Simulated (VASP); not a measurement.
A run of VASP 6.6.1:

INCAR

```
PREC     = Accurate       # precision mode
ENCUT    = 520            # plane-wave cutoff, eV
EDIFF    = 1E-7           # SCF threshold, eV
ISMEAR   = 0              # smearing method
SIGMA    = 0.05           # smearing width, eV
LREAL    = False          # projectors in reciprocal space
LASPH    = True           # aspherical terms in the spheres
NELM     = 100            # most SCF steps
ALGO     = Fast           # electronic algorithm
ISIF     = 2              # what is computed and relaxed
LWAVE    = False          # write WAVECAR
LCHARG   = False          # write CHGCAR
GGA      = PS             # functional
NBANDS   = 16             # bands
```

File KPOINTS:

```
Automatic mesh
0
Gamma
  12 12 12
```

POSCAR

```
CuCl
1.0
    1.9052976451      1.1000241083      3.0543332198
   -1.9052976451      1.1000241083      3.0543332198
    0.0000000000     -2.2000482165      3.0543332198
Cu Cl
1 1
Direct
    0.0113060300      0.0113060300      0.0113060300
    0.7556926400      0.7556926400      0.7556926400
```

Potentials or basis: VASP PAW PBE potentials, release 64 (Cu, Cl).

Command:

```sh
$ cat potpaw_PBE.64/Cu/POTCAR potpaw_PBE.64/Cl/POTCAR > POTCAR
$ mpirun -np 1 vasp_std > vasp.out
```

Hardware: 1 thread of Intel(R) Xeon(R) Platinum 8559C (Emerald Rapids) (shared host).

Question: Estimate the wall time of this run.

Answer: Run time: 72 s on 1 thread of Intel(R) Xeon(R) Platinum 8559C (Emerald Rapids), on a shared host, peak memory 0.23 GiB. Counts: scf iterations 16, k points 189.
